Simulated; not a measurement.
# Calculated ¹¹⁹Sn Mössbauer parameters for SnCl2

Cell: an entry of the Crystallography Open Database (COD), ions relaxed with r2SCAN at fixed cell.

Space group Pnma (No. 62); a = 7.7930, b = 4.4300, c = 9.2070 Å.

| site | Wyckoff | site symmetry | x | y | z |
| --- | --- | --- | --- | --- | --- |
| Sn | 4c | .m. | 0.2307 | 0.2500 | 0.9306 |
| Cl5 | 4c | .m. | 0.0221 | 0.2500 | 0.1534 |
| Cl9 | 4c | .m. | 0.6440 | 0.2500 | 0.9253 |

One atom of each set is listed.

Computed with an electronic-structure code: DFT, r2SCAN, plane waves and PAW, scalar-relativistic, 500 eV cutoff, Γ-centred 4×6×3 k-points, Fermi–Dirac smearing 0.01 eV.

Isomer shifts (against SnO₂) follow from the electron density at the nucleus, δ = α(ρ − ρ₀), with α = 0.093 mm s⁻¹ a₀³ and ρ₀ = 183072.84 a₀⁻³ from a line fitted to 8 measured compounds at this level of theory (rms miss 0.14 mm/s). ΔE_Q = ½eQV_zz(1 + η²/3)^½ with Q = -0.132 b for the 23.9 keV state.

Problem. Give the isomer shift and quadrupole splitting of each Sn site.

Solution. 

```json
{"site": "Sn", "atoms": "4", "first shell": "7 Cl at 2.62–3.35 Å", "ρ − ρ₀ (a₀⁻³)": "44.7", "δ (mm/s)": "4.15", "ΔE_Q (mm/s)": "0.83", "η": "0.65"}
```



Without spin–orbit coupling (the program notes it for Sn) the gradients can shift by some per cent, and by up to a factor of two, as the program warns. With these PAW files V_zz is typically within 2 to 3 % of all-electron values, but misses above 10 % occur on Sn. Shifts outside the range of the fitted compounds (-0.5 to 3.2 mm/s for Sn) are extrapolations.

The run behind this (12 atoms in its input) needed 5.3 min of wall time on one thread of Arm Neoverse V2, with a peak memory of 1.6 GiB. The command was `dft run input.yaml --threads 1 --pin off --max-ram 3072MiB --backend cpu --events-out ev --progress --plain --runs-dir out`. The host was shared, so the time is rough. The program was a development build.
